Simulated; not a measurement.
What does the program print for the nuclei with this input?

The cell is a Materials Project structure (computed, not necessarily an observed phase).

```yaml
crystal:
  lattice:
    - [5.127522, 0.0, 0.0]
    - [0.0, 8.028051, 0.0]
    - [-0.171847, 0.0, 8.012851]
  atoms:
    - { symbol: Sr, position: [0.489737, 0.163091, 0.914397] }
    - { symbol: Sr, position: [0.510263, 0.663091, 0.085603] }
    - { symbol: Ca, position: [0.498665, 0.825623, 0.579724] }
    - { symbol: Ca, position: [0.501335, 0.325623, 0.420276] }
    - { symbol: Mg, position: [0.999625, 0.501164, 0.747637] }
    - { symbol: Mg, position: [0.000375, 0.001164, 0.252363] }
    - { symbol: Si, position: [0.058851, 0.360566, 0.118056] }
    - { symbol: Si, position: [0.941149, 0.860566, 0.881944] }
    - { symbol: Si, position: [0.065933, 0.640118, 0.397257] }
    - { symbol: Si, position: [0.934067, 0.140118, 0.602743] }
    - { symbol: O, position: [0.825001, 0.997836, 0.739385] }
    - { symbol: O, position: [0.174999, 0.497836, 0.260615] }
    - { symbol: O, position: [0.194089, 0.42063, 0.944384] }
    - { symbol: O, position: [0.805911, 0.92063, 0.055616] }
    - { symbol: O, position: [0.220943, 0.583801, 0.569941] }
    - { symbol: O, position: [0.779057, 0.083801, 0.430059] }
    - { symbol: O, position: [0.792279, 0.313694, 0.660923] }
    - { symbol: O, position: [0.207721, 0.813694, 0.339077] }
    - { symbol: O, position: [0.790818, 0.688926, 0.823454] }
    - { symbol: O, position: [0.209182, 0.188926, 0.176546] }
    - { symbol: O, position: [0.743603, 0.360773, 0.117593] }
    - { symbol: O, position: [0.256397, 0.860773, 0.882407] }
    - { symbol: O, position: [0.750956, 0.643779, 0.399372] }
    - { symbol: O, position: [0.249044, 0.143779, 0.600628] }
kpoints:
  mp_grid: { grid: [4, 3, 3] }
scf:
  occupations: { method: fermi_dirac, width: 0.02 }
hamiltonian:
  xc: pbe
  pseudopotentials: { kind: paw }
output:
  forces: true
  stress: true
  populations: true
  efg:
    quadrupole_moments_barn: { Sr: 0.305, Ca: -0.0408, Mg: 0.1994, O: -0.02558 }
    contact_densities: true
```

```sh
dft run input.yaml --threads 1 --pin off --max-ram 2560MiB --backend cpu --events-out ev --progress --plain --runs-dir out
```

Of the output, the block on the nuclei alone is shown; the set-up, the SCF iterations, energies, forces and stress are cut. One atom of each set with nearly equal values is shown.

```
--- PAW observables at the nuclei: V_zz in 10²¹ V/m², potentials from the cell's mean, atoms counted from 1 ---
  atom   1  Sr V_zz =    -6.098165   η = 0.1879   by run symmetry: allowed   C_q = -44.9732 MHz
            electrostatic potential = -5507.755774 V   contact ρ = 401062.437033 e/Å³
  atom   3  Ca V_zz =    -2.517639   η = 0.1712   by run symmetry: allowed   C_q = +2.4838 MHz
            electrostatic potential = -2213.755998 V   contact ρ = 41252.404430 e/Å³
  atom   5  Mg V_zz =    +1.020659   η = 0.0393   by run symmetry: allowed   C_q = +4.9211 MHz
            electrostatic potential = -1102.920335 V   contact ρ = 7796.990142 e/Å³
  atom   7  Si V_zz =    +3.739193   η = 0.6897   by run symmetry: allowed
            electrostatic potential = -1357.863295 V   contact ρ = 12803.128401 e/Å³
  atom   9  Si V_zz =    +3.559601   η = 0.7666   by run symmetry: allowed
            electrostatic potential = -1357.832884 V   contact ρ = 12803.166278 e/Å³
  atom  11  O  V_zz =    +6.810738   η = 0.3454   by run symmetry: allowed   C_q = -4.2126 MHz
            electrostatic potential = -620.838799 V   contact ρ = 2154.437323 e/Å³
  atom  13  O  V_zz =    +4.500677   η = 0.2133   by run symmetry: allowed   C_q = -2.7838 MHz
            electrostatic potential = -621.976431 V   contact ρ = 2155.426641 e/Å³
  atom  15  O  V_zz =    +4.183179   η = 0.0746   by run symmetry: allowed   C_q = -2.5874 MHz
            electrostatic potential = -622.008122 V   contact ρ = 2155.599447 e/Å³
  atom  17  O  V_zz =    +4.204409   η = 0.0887   by run symmetry: allowed   C_q = -2.6005 MHz
            electrostatic potential = -621.944994 V   contact ρ = 2155.491387 e/Å³
  atom  19  O  V_zz =    +4.433954   η = 0.1938   by run symmetry: allowed   C_q = -2.7425 MHz
            electrostatic potential = -622.023437 V   contact ρ = 2155.523418 e/Å³
  atom  21  O  V_zz =    +4.118181   η = 0.0578   by run symmetry: allowed   C_q = -2.5472 MHz
            electrostatic potential = -622.183291 V   contact ρ = 2156.415084 e/Å³
  atom  23  O  V_zz =    +4.019976   η = 0.1300   by run symmetry: allowed   C_q = -2.4864 MHz
            electrostatic potential = -622.114118 V   contact ρ = 2156.418339 e/Å³
```

Hardware: 1 thread of Intel Xeon 6975P-C (Granite Rapids) (x86_64; 16 cores open to the job, memory cap 2.5 GiB, no GPU), a shared host with a load of 0.4 a core. Wall time 42 s, CPU time 42 s, peak memory 0.77 GiB.

Without spin–orbit coupling (the program notes it for Sr) the gradients can shift by some per cent, and by up to a factor of two, as the program warns.
